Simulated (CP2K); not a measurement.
Runs of CP2K 2026.2 on PtSeS. The structure is trigonal, space group P3m1 (No. 156). Conventional cell: a = 3.682 Å, b = 3.682 Å, c = 5.426 Å, α = 90.00°, β = 90.00°, γ = 120.00°. Around Pt (site symmetry 3m) lie 3 S at 2.44 Å and 3 Se at 2.51 Å. Around Se (site symmetry 3m) lie 3 Pt at 2.51 Å. S (site symmetry 3m) has 3 Pt at 2.44 Å as nearest neighbours. The cell comes from a database or a generator and needn't be the stable form of this composition.

```csv
level,potentials or basis,smearing,EPS_DEFAULT,points a segment of the path (NPOINTS),bands added on the path,CUTOFF of the grids,gap on the mesh (eV),pressure (GPa),largest force (eV/Å)
LDA,"GTH_POTENTIALS Pt GTH-PADE-q18, Se GTH-PADE-q6, S GTH-PADE-q6; TZVP-MOLOPT-PBE-GTH basis",fermi-dirac 0.05 eV,1.0E-10,10,2,450 Ry,0.54,-11.3,0.53
PBEsol,"POTENTIAL_UZH Pt GTH-PBE-q18, Se GTH-PBE-q6, S GTH-PBE-q6; TZVP-MOLOPT-PBE-GTH basis",fermi-dirac 0.0259 eV,1.0E-9,8,6,450 Ry,0.51,-3.6,(b)
r2SCAN,"POTENTIAL_UZH Pt GTH-SCAN-q18, Se GTH-SCAN-q6, S GTH-SCAN-q6; TZVP-MOLOPT-SCAN-GTH basis",fermi-dirac 0.01 eV,1.0E-9,10,4,675 Ry,(c),(a),-
TB-mBJ,"POTENTIAL_UZH Pt GTH-PBE-q18, Se GTH-PBE-q6, S GTH-PBE-q6; TZVP-MOLOPT-PBE-GTH basis",fermi-dirac 0.05 eV,1.0E-9,8,4,675 Ry,0.63,-,-
```

Alike in all rows: task band structure; no spin polarisation; cell as given; k mesh 8 × 8 × 5.

Problem. Fill in the values left out.

Solution. (a) -2.0; (b) 0.33; (c) 0.71.

Caveats: spin-orbit coupling is left out, which moves the levels of the heavy elements; the basis of atomic orbitals isn't converged, which shifts pressures, moduli and gaps; the mesh misses the band edges, which the band path finds closer together (some runs); the potentials were made for another functional, which shifts forces and pressure (some runs); this functional lacks dispersion, which binds the layers, so the pressure and a relaxed spacing across them are unreliable (some runs); the forces don't sum to zero, a sign of grid noise (some runs); this is a model potential without an energy functional, so only levels have meaning (some runs).

A k mesh can miss the band edges, and the runs leave out spin-orbit coupling on Pt, Se.

Runs at the PBE level aren't shown here.

Wall times with 3 atoms in the input: PBEsol band structure, 21 s; LDA band structure, 24 s; r2SCAN band structure, 58 s; TB-mBJ band structure, 89 s. They ran on one thread of Arm Neoverse V2. Launch command: `OMP_NUM_THREADS=1 cp2k.psmp -i ptses_bands.inp -o ptses_bands.out`. Each time covers all that its run computed. The hosts were shared with other jobs, which can slow a run.
